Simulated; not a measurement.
Computed properties of Na3OCl (Pm-3m)

All numbers come from a plane-wave code. The values are computed, spin-unpolarised, and not measurements.

A 5-atom cell of Na3OCl started from a crystallographic database, relaxed with r2SCAN. It is cubic, Pm-3m (No. 221); a = 4.466 Å in the conventional setting, 17.82 Å³ an atom. Na has 2 O at 2.23 Å and 4 Cl at 3.16 Å; Cl has 12 Na at 3.16 Å; O has 6 Na at 2.23 Å.

Relaxed lattice by functional, symmetry kept:
```tsv
functional	k mesh	a (Å)	volume (Å³/atom)
PBE	6×6×6	4.535	18.66
r2SCAN	6×6×6	4.466	17.82
PBEsol	6×6×6	4.476	17.94
LDA	6×6×6	4.379	16.80
```

Gaps on the r2SCAN cell, each the least over its mesh and the special points:

| level | k mesh | gap (eV) | kind | edges | least direct gap (eV) |
| --- | --- | --- | --- | --- | --- |
| LDA | 6×6×6 | 2.03 | direct | Γ | 2.03 |
| PBE | 6×6×6 | 2.19 | direct | Γ | 2.19 |
| r2SCAN | 6×6×6 | 2.74 | direct | Γ | 2.74 |
| r2SCANh | 4×4×4 | 3.49 | direct | Γ | 3.49 |
| HSE06 | 4×4×4 | 3.58 | direct | Γ | 3.58 |
| DDH-PBE0 | 4×4×4 | 5.16 | direct | Γ | 5.16 |
| PBE0 | 4×4×4 | 4.30 | direct | Γ | 4.30 |

PBE: smearing of 0.02 eV; the others have fixed occupations.
Wave cutoffs: 420 eV, 500 eV (r2SCAN, r2SCANh).

HSE06 gives a direct gap of 3.58 eV at Γ.

r2SCAN covers 40 % of the step from PBE to HSE06. All these functionals give a gap of the same kind, direct.

r2SCAN (ground state on 6×6×6): ε∞: 2.65 in all directions. Born charges, averaged over directions: Na +1.01, Cl -1.23, O -1.80 e. PBE (ground state on 6×6×6): The electronic dielectric tensor ε∞ is 2.88 in all directions. Born charges, averaged over directions: Na +1.01, Cl -1.26, O -1.78 e.

On the PBEsol cell (a = 4.476 Å), with PBEsol: All optical modes at Γ are real, from 75 to 404 cm⁻¹ without the longitudinal term; this says nothing of other wave vectors. With the long-range field the highest mode reaches 457 cm⁻¹. The electronic dielectric tensor ε∞ is 2.93 in all directions. With the ions relaxed, ε⁰ is 15.8 in all directions. Born charges, averaged over directions: Na +1.01, Cl -1.26, O -1.78 e.

The meshes of the hybrids are coarse, so their gaps aren't converged to the digits shown.

Cost: 14 timed runs behind this took 2.3 to 65 s of wall time each (median 20 s), on 2 threads of AMD EPYC 7R13 (Zen 3), plus one NVIDIA H100 GPU for 4 of the runs. For example: LDA single point (5 atoms), 2.3 s on 2 threads; r2SCAN single point (5 atoms), 5.4 s on 2 threads; LDA relaxation (5 atoms), 8.4 s on 2 threads; r2SCAN relaxation (5 atoms), 16 s on 2 threads; r2SCANh single point (5 atoms), 25 s on one NVIDIA H100 GPU, with 2 threads; PBEsol phonon run, 65 s on 2 threads. Each time covers all that its run computed. The hosts were shared, and the program was a development build.
